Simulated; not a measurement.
## CsCl-type LuAu

**The experiment.** The Crystallography Open Database holds a cell as deposited of cubic LuAu (space group Pm-3m), temperature not stated (1971, doi:10.1016/0022-5088(71)90125-1): a = 3.495 Å, 21.36 Å³/atom.

Computed with an electronic-structure code (plane waves, PAW, 420 eV cutoff): PBE, scalar-relativistic, no spin polarisation, 10×10×10 k-mesh, Gaussian smearing of 0.05 eV. The datasets are the program's generated set soft_2.

```xyz
2
Lattice="3.5352 0.0000 0.0000 0.0000 3.5352 0.0000 0.0000 0.0000 3.5352" Properties=species:S:1:pos:R:3 pbc="T T T"
Lu    0.0000    0.0000    0.0000
Au    1.7676    1.7676    1.7676
```

The start was a prototype's sites filled with these elements; the Crystallography Open Database holds the compound in this structure.

The cell above was scaled in volume, its shape and atoms being fixed by the lattice's symmetry. Energies are counted from the cell above.

Cell and atoms are those of this level's equilibrium.

```json
{"V (Å³/atom)": "20.876", "ΔE (meV/atom)": "21.73", "P from the stress (GPa)": "6.11"}
{"V (Å³/atom)": "21.207", "ΔE (meV/atom)": "11.10", "P from the stress (GPa)": "4.24"}
{"V (Å³/atom)": "21.649", "ΔE (meV/atom)": "2.63", "P from the stress (GPa)": "2.00"}
{"V (Å³/atom)": "22.091", "ΔE (meV/atom)": "0.00", "P from the stress (GPa)": "0.00"}
{"V (Å³/atom)": "22.533", "ΔE (meV/atom)": "2.55", "P from the stress (GPa)": "-1.77"}
{"V (Å³/atom)": "22.974", "ΔE (meV/atom)": "9.70", "P from the stress (GPa)": "-3.36"}
{"V (Å³/atom)": "23.637", "ΔE (meV/atom)": "27.96", "P from the stress (GPa)": "-5.41"}
{"V (Å³/atom)": "24.300", "ΔE (meV/atom)": "53.98", "P from the stress (GPa)": "-7.14"}
```

Task: Do the energies and the pressures agree? Compare −ΔE/ΔV between neighbouring points (1 meV/Å³ = 0.1602 GPa) with the mean of their pressures.

Result: 
```tsv
interval (Å³/atom)	−ΔE/ΔV (GPa)	mean P (GPa)
20.88 to 21.21	5.1	5.2
21.21 to 21.65	3.1	3.1
21.65 to 22.09	1.0	1.0
22.09 to 22.53	-0.9	-0.9
22.53 to 22.97	-2.6	-2.6
22.97 to 23.64	-4.4	-4.4
23.64 to 24.30	-6.3	-6.3
```
They differ by 0.05 GPa at most.

Task: What do the two routes give for V0, B0 and B0′?

Result: A third-order Birch–Murnaghan fit of the energies: V0 = 22.09 Å³/atom, B0 = 94 GPa, B0′ = 4.9. A polynomial of P in ln V, with B = −dP/d ln V at P = 0: V0 = 22.09 Å³/atom, B0 = 94 GPa, B0′ = 4.8.

B0·V0 = 94.0 GPa × 22.09 Å³ = 12.96 eV/atom sets the scale: near the minimum ΔE ≈ ½ B0 V0 x², with x = V/V0 − 1, and a pressure of 0.9 GPa squeezes the volume by about 1 %. At the ends of the curve: x = −5.5 % predicts 19.5 meV/atom and the run gives 21.7; x = +10.0 % predicts 65.1 meV/atom and the run gives 54.0. Compression costs more and expansion less than the parabola says, since the crystal stiffens as it shrinks; B0′ measures that.

**Against experiment.** PBE gives 3.535 Å and 22.09 Å³/atom, +3.4 % in volume (+1.1 % in length) from the database's cell. PBE usually overestimates volumes by a few per cent. Spin–orbit coupling, left out, also moves the volume of such heavy elements' compounds.

Spin–orbit coupling, which matters for such heavy elements, is left out. The run is a metal.

Cost: 8 of the runs behind this (PBE single point; inputs of 2 atoms) took 2.1 to 13 s of wall time each (median 2.5 s), on 2 threads of Arm Neoverse V1. Launch command: `dft run input.yaml --threads 2 --pin off --max-ram 2662MiB --backend cpu --events-out ev --progress --plain --runs-dir out`. The hosts were shared, so the times are rough. The program was a development build.
